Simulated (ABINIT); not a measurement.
A run of ABINIT 10.8.3 (patched build) is set up as follows.

The input run.abi:

```
pp_dirpath "./"
pseudos "Si.upf, C.upf"

acell 3*1.0
rprim
     0.0000000000     4.1177132256     4.1177132256
     4.1177132256     0.0000000000     4.1177132256
     4.1177132256     4.1177132256     0.0000000000
ntypat 2
znucl 14 6
natom 2
typat 1 2
xcart
     0.0000000000     0.0000000000     0.0000000000
     6.1765698383     6.1765698383     6.1765698383

ecut 1006.821291 eV

kptopt 1
ngkpt 8 8 8
nshiftk 1
shiftk 0.0 0.0 0.0

ixc 7

nband 8
occopt 3
tsmear 0.00183747

nstep 100
tolvrs 1.0e-10

iomode 3
prtwf 0
prtden 0
prteig 0
prtebands 0
```

Potentials or basis: PseudoDojo NC SR LDA v0.4.1 standard.

The run is started by

```bash
$ abinit run.abi > log 2>&1
```

(1) Estimate the pressure.

(2) Predict the band gap on the k mesh.

## Answers

(1) -5.2 GPa.

(2) 1.33 eV, indirect (least direct gap 4.53 eV).

**Experimental background.**

“Insight into the structural, elastic and electronic properties of a new orthorhombic 6O-SiC polytype”, 2020, pmc:7200658 quotes, for a bulk crystal of SiC: band gap 2.4 eV (indirect).

Measured gap of SiC: 2.4 eV (indirect; quoted in “Insight into the structural, elastic and electronic properties of a new orthorhombic 6O-SiC polytype”, 2020, pmc:7200658). This calculation gives 1.33 eV (-1.07 eV). The value is that of LDA on a finite k mesh, which can miss the band edges, without temperature or zero-point motion. Semilocal functionals fall short of measured gaps as a rule.

Run time: the LDA single point behind this (2 atoms in its input) took 9.4 s of wall time on one thread of Arm Neoverse V1. The host was shared with other jobs.
